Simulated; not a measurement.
Crystal: TaSe2.

```
Ta Se
1.0
     3.50985    0.00000    0.00000
    -1.75492    3.03962    0.00000
     0.00000    0.00000    6.59960
Ta Se
1 2
Direct
  0.00000 0.00000 0.00000
  0.33333 0.66667 0.24661
  0.66667 0.33333 0.75339
```

The cell is a database's computed one.

```yaml
Program: an electronic-structure code
Task: single point
Functional: PBE
Potentials_or_basis: all-electron LAPW, scalar-relativistic
Cutoff: 294 eV (chosen from the basis error)
Basis_error_allowed: 0.001 eV/atom
k_mesh: 9 × 9 × 4
Occupations: fermi-dirac, width 0.05 eV
Spin: no spin polarisation
```

On this cell: pressure 1.3 GPa; largest force 0.309 eV/Å; band gap on the k mesh none (metal or under the smearing width).

The same run follows on a disturbed copy (atoms moved at random, drawn with an rms of 0.05 Å):

```xyz
3
Lattice="3.5098 0.0000 0.0000 -1.7549 3.0396 0.0000 0.0000 0.0000 6.5996" Properties=species:S:1:pos:R:3 pbc="T T T"
Ta   -0.0434   -0.0292   -0.0185
Se   -0.0482    2.0624    1.6143
Se    1.7540    1.0177    4.9785
```

Task: What changes?

Result: The energy (extrapolated to zero smearing) moves by +7.6 meV/atom; pressure 2.1 GPa; largest force 0.663 eV/Å; band gap on the k mesh none (metal or under the smearing width).

Forces in eV/Å, atoms in the order of the input:
```
Ta   0.119  0.292  0.309
Se   0.105 -0.237  0.312
Se  -0.224 -0.055 -0.622
```

Stress tensor (GPa, compression positive):
```
 1.41 -0.48  1.18
-0.48  0.98 -0.67
 1.18 -0.67  3.81
```

Caveats: this functional lacks dispersion, which binds the layers, so the pressure and a relaxed spacing across them are unreliable (some runs).

Cost: of two timed runs behind this (PBE single point; inputs of 3 atoms), the shorter took 24 s of wall time and the longer 2.9 min, on 2 threads of Arm Neoverse V2. Launch command: `dft run input.yaml --threads 2 --pin off --max-ram 5120MiB --backend cpu --events-out ev --progress --plain --runs-dir out`. The hosts were shared, and the program was a development build.
